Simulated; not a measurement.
# NiO: no result

We look at NiO: an experimental structure (space group Fm-3m), with 2 atoms per cell. Source: COD entry 4320499; the sample's temperature and pressure aren't taken into account, and it need not be the stable phase.

Computed with DFT, r2SCAN+U, PAW, plane waves, scalar-relativistic in a development build ahead of 0.2.0.

```yaml
crystal:
  lattice:
    - [0.0, 2.09791, 2.09791]
    - [2.09791, 0.0, 2.09791]
    - [2.09791, 2.09791, 0.0]
  atoms:
    - { symbol: Ni, position: [0.0, 0.0, 0.0], spin: 2.0 }
    - { symbol: O, position: [0.5, 0.5, 0.5] }
magnetization:
  spin_polarized: true
hamiltonian:
  xc: r2scan
  pseudopotentials: { kind: paw }
  hubbard: { sites: [{ species: Ni, l: d, u_eff: 3.1 }] }
basis:
  ecutwfc: 500
kpoints:
  mp_grid: { grid: [9, 9, 9] }
scf:
  occupations: { method: fermi_dirac, width: 0.1 }
  lower_state_search: "off"
  algorithm: density_mixing
  max_iter: 50
  mixing: { algorithm: anderson, ndim: 1, beta: 0.5, preconditioner: none }
output:
  forces: true
  stress: true
```

The starting density is a sum of atomic densities.

A static U favours moments and orbital order; the result depends on U and need not be the measured state. With one magnetic atom in the cell its copies can only be parallel; orders in a larger cell may lie lower. Only one magnetic start was run, with no search, so the state need not be the lowest.

Command:
```sh
dft run input.yaml --threads 2 --pin off --max-ram 5120MiB --backend cpu --events-out ev --progress --plain --runs-dir out
```

Time: 17 s on 2 threads of Arm Neoverse V1 (shared host), peak memory 0.31 GiB.

```
SCF iter   1: F=-6388.959512 eV  HF=-6413.719372 eV  |F-HF|=2.48e1  |Δ(HF+E_count)|=         —  Δρ=3.79e-1 (↑9.99e-2 ↓3.79e-1)  dr2=2.87e1  dr2_τ=1.21e-1  dr2_m=4.34e0  M=0.633 μB ∫|m|=0.634 μB  β_m=0.50  ethr=3.10e-3  ⟨swp⟩=5.1  Hψ=5364  notcnv=0
SCF iter   2: F=-6341.983723 eV  HF=-6427.421495 eV  |F-HF|=8.54e1  |Δ(HF+E_count)|=    1.37e1  Δρ=4.76e-1 (↑3.54e-1 ↓4.76e-1)  dr2=8.77e1  dr2_τ=9.30e-1  dr2_m=9.60e-1  M=2.636 μB ∫|m|=2.726 μB  β_m=0.50  ethr=3.10e-3  ⟨swp⟩=4.2  Hψ=4197  notcnv=0  defer=5
SCF iter   3: F=-6291.247947 eV  HF=-6453.248941 eV  |F-HF|=1.62e2  |Δ(HF+E_count)|=    2.58e1  Δρ=7.75e-1 (↑3.52e-1 ↓7.75e-1)  dr2=1.56e2  dr2_τ=1.77e0  dr2_m=1.07e1  M=0.152 μB ∫|m|=0.162 μB  β_m=0.50  ethr=3.10e-3  ⟨swp⟩=4.8  Hψ=5228  notcnv=0
SCF iter   4: F=-6155.765544 eV  HF=-6476.438338 eV  |F-HF|=3.21e2  |Δ(HF+E_count)|=    2.32e1  Δρ=8.21e-1 (↑8.21e-1 ↓7.94e-1)  dr2=3.29e2  dr2_τ=3.12e0  dr2_m=1.53e-1  M=3.010 μB ∫|m|=3.049 μB  β_m=0.50  ethr=3.10e-3  ⟨swp⟩=6.0  Hψ=5149  notcnv=0  defer=1
SCF iter   5: F=-6175.942445 eV  HF=-6534.532059 eV  |F-HF|=3.59e2  |Δ(HF+E_count)|=    5.81e1  Δρ=1.03e0 (↑6.00e-1 ↓1.03e0)  dr2=3.30e2  dr2_τ=3.78e0  dr2_m=1.10e1  M=0.172 μB ∫|m|=0.195 μB  β_m=0.50  ethr=3.10e-3  ⟨swp⟩=5.3  Hψ=5391  notcnv=0  defer=4
SCF iter   6: F=-6087.599571 eV  HF=-6497.025097 eV  |F-HF|=4.09e2  |Δ(HF+E_count)|=    3.75e1  Δρ=9.44e-1 (↑9.44e-1 ↓8.43e-1)  dr2=4.01e2  dr2_τ=4.42e0  dr2_m=5.18e-1  M=2.902 μB ∫|m|=2.949 μB  β_m=0.50  ethr=3.10e-3  ⟨swp⟩=6.3  Hψ=5348  notcnv=0  defer=17
SCF iter   7: F=-6146.283639 eV  HF=-6559.048456 eV  |F-HF|=4.13e2  |Δ(HF+E_count)|=    6.20e1  Δρ=1.09e0 (↑6.82e-1 ↓1.09e0)  dr2=3.87e2  dr2_τ=4.44e0  dr2_m=9.84e0  M=0.245 μB ∫|m|=0.271 μB  β_m=0.50  ethr=3.10e-3  ⟨swp⟩=5.9  Hψ=5424  notcnv=0  defer=11
SCF iter   8: F=-6081.820886 eV  HF=-6499.452479 eV  |F-HF|=4.18e2  |Δ(HF+E_count)|=    5.96e1  Δρ=9.23e-1 (↑9.23e-1 ↓8.58e-1)  dr2=4.00e2  dr2_τ=4.69e0  dr2_m=2.06e-1  M=3.053 μB ∫|m|=3.115 μB  β_m=0.50  ethr=3.10e-3  ⟨swp⟩=6.0  Hψ=5188  notcnv=0  defer=27
SCF iter   9: F=-6144.242867 eV  HF=-6560.621629 eV  |F-HF|=4.16e2  |Δ(HF+E_count)|=    6.12e1  Δρ=1.08e0 (↑7.04e-1 ↓1.08e0)  dr2=3.95e2  dr2_τ=4.50e0  dr2_m=9.01e0  M=0.309 μB ∫|m|=0.342 μB  β_m=0.50  ethr=3.10e-3  ⟨swp⟩=6.4  Hψ=5296  notcnv=0  defer=11
SCF iter  10: F=-6081.850840 eV  HF=-6499.506562 eV  |F-HF|=4.18e2  |Δ(HF+E_count)|=    6.11e1  Δρ=9.02e-1 (↑9.02e-1 ↓8.71e-1)  dr2=3.97e2  dr2_τ=4.69e0  dr2_m=4.78e-2  M=3.176 μB ∫|m|=3.255 μB  β_m=0.50  ethr=3.10e-3  ⟨swp⟩=6.2  Hψ=5161  notcnv=0  defer=24
[... 30 iterations left out ...]
SCF iter  41: F=-6133.328635 eV  HF=-6572.684557 eV  |F-HF|=4.39e2  |Δ(HF+E_count)|=    7.27e1  Δρ=9.49e-1 (↑8.68e-1 ↓9.49e-1)  dr2=4.17e2  dr2_τ=4.58e0  dr2_m=4.50e-1  M=0.081 μB ∫|m|=0.098 μB  β_m=0.56  ethr=3.10e-3  ⟨swp⟩=6.7  Hψ=5431  notcnv=0  defer=1
SCF iter  42: F=-6060.721087 eV  HF=-6499.988096 eV  |F-HF|=4.39e2  |Δ(HF+E_count)|=    7.27e1  Δρ=9.22e-1 (↑8.93e-1 ↓9.22e-1)  dr2=4.17e2  dr2_τ=4.81e0  dr2_m=5.72e-2  M=0.631 μB ∫|m|=0.640 μB  β_m=0.83  ethr=3.10e-3  ⟨swp⟩=5.3  Hψ=5057  notcnv=0  defer=28
SCF iter  43: F=-6133.330885 eV  HF=-6572.799071 eV  |F-HF|=4.39e2  |Δ(HF+E_count)|=    7.28e1  Δρ=9.38e-1 (↑8.78e-1 ↓9.38e-1)  dr2=4.17e2  dr2_τ=4.57e0  dr2_m=2.50e-1  M=0.061 μB ∫|m|=0.074 μB  β_m=0.56  ethr=3.10e-3  ⟨swp⟩=6.8  Hψ=5469  notcnv=0  defer=1
SCF iter  44: F=-6060.706888 eV  HF=-6499.973923 eV  |F-HF|=4.39e2  |Δ(HF+E_count)|=    7.28e1  Δρ=9.20e-1 (↑8.95e-1 ↓9.20e-1)  dr2=4.17e2  dr2_τ=4.80e0  dr2_m=4.04e-2  M=0.496 μB ∫|m|=0.503 μB  β_m=0.74  ethr=3.10e-3  ⟨swp⟩=5.2  Hψ=5029  notcnv=0  defer=28
SCF iter  45: F=-6133.362879 eV  HF=-6572.848646 eV  |F-HF|=4.39e2  |Δ(HF+E_count)|=    7.29e1  Δρ=9.30e-1 (↑8.86e-1 ↓9.30e-1)  dr2=4.17e2  dr2_τ=4.57e0  dr2_m=1.39e-1  M=0.046 μB ∫|m|=0.056 μB  β_m=0.56  ethr=3.10e-3  ⟨swp⟩=6.7  Hψ=5373  notcnv=0  defer=1
SCF iter  46: F=-6060.700294 eV  HF=-6499.956674 eV  |F-HF|=4.39e2  |Δ(HF+E_count)|=    7.29e1  Δρ=9.18e-1 (↑8.97e-1 ↓9.18e-1)  dr2=4.17e2  dr2_τ=4.80e0  dr2_m=2.86e-2  M=0.391 μB ∫|m|=0.395 μB  β_m=0.66  ethr=3.10e-3  ⟨swp⟩=5.3  Hψ=5047  notcnv=0  defer=27
SCF iter  47: F=-6133.390936 eV  HF=-6572.877918 eV  |F-HF|=4.39e2  |Δ(HF+E_count)|=    7.29e1  Δρ=9.24e-1 (↑8.91e-1 ↓9.24e-1)  dr2=4.17e2  dr2_τ=4.57e0  dr2_m=7.75e-2  M=0.034 μB ∫|m|=0.043 μB  β_m=0.56  ethr=3.10e-3  ⟨swp⟩=6.7  Hψ=5357  notcnv=0  defer=1
SCF iter  48: F=-6060.558131 eV  HF=-6499.939685 eV  |F-HF|=4.39e2  |Δ(HF+E_count)|=    7.29e1  Δρ=9.16e-1 (↑8.99e-1 ↓9.16e-1)  dr2=4.17e2  dr2_τ=4.80e0  dr2_m=1.91e-2  M=0.305 μB ∫|m|=0.309 μB  β_m=0.60  ethr=3.10e-3  ⟨swp⟩=7.2  Hψ=15463  notcnv=0
SCF iter  49: F=-6133.438629 eV  HF=-6572.965822 eV  |F-HF|=4.40e2  |Δ(HF+E_count)|=    7.30e1  Δρ=9.20e-1 (↑8.95e-1 ↓9.20e-1)  dr2=4.17e2  dr2_τ=4.57e0  dr2_m=4.32e-2  M=0.026 μB ∫|m|=0.032 μB  β_m=0.56  ethr=3.10e-3  ⟨swp⟩=1.8  Hψ=8471  notcnv=0
SCF iter  50: F=-6060.710558 eV  HF=-6499.877948 eV  |F-HF|=4.39e2  |Δ(HF+E_count)|=    7.31e1  Δρ=9.14e-1 (↑9.01e-1 ↓9.14e-1)  dr2=4.17e2  dr2_τ=4.80e0  dr2_m=1.25e-2  M=0.237 μB ∫|m|=0.239 μB  β_m=0.56  ethr=3.10e-3  ⟨swp⟩=7.1  Hψ=16172  notcnv=0
did not converge after 50 iterations: dr2 = 4.17e2 (threshold 1.00e-7), under the density mixer `anderson` [...]
```

Question: What is going wrong, and which changes make it converge?

Answer: The run falls into a cycle of 2 steps and the residual stays around 4e+02 eV: the energy estimate swings by 73 eV, as each step overshoots and the next one undoes it. The setting at fault is “linear mixing, β 0.5, no preconditioner”: with the default settings (Broyden mixing, preconditioner none) the same cell converges in 14 iterations, spin-polarised, site moments Ni1 1.73, O2 0.22 μB, total 2.00 μB per cell, a gap of 2.44 eV on the k-mesh. Simple mixing is stable only while β stays under 2 divided by the largest eigenvalue of the (preconditioned) dielectric matrix; here it overshoots. Changes that cure it: mixing history raised to 8 (14 iterations). Makes the iteration stable but too slow for the limit: β lowered to 0.125 (not converged after 50 iterations); Kerker preconditioner added (not converged after 50 iterations).
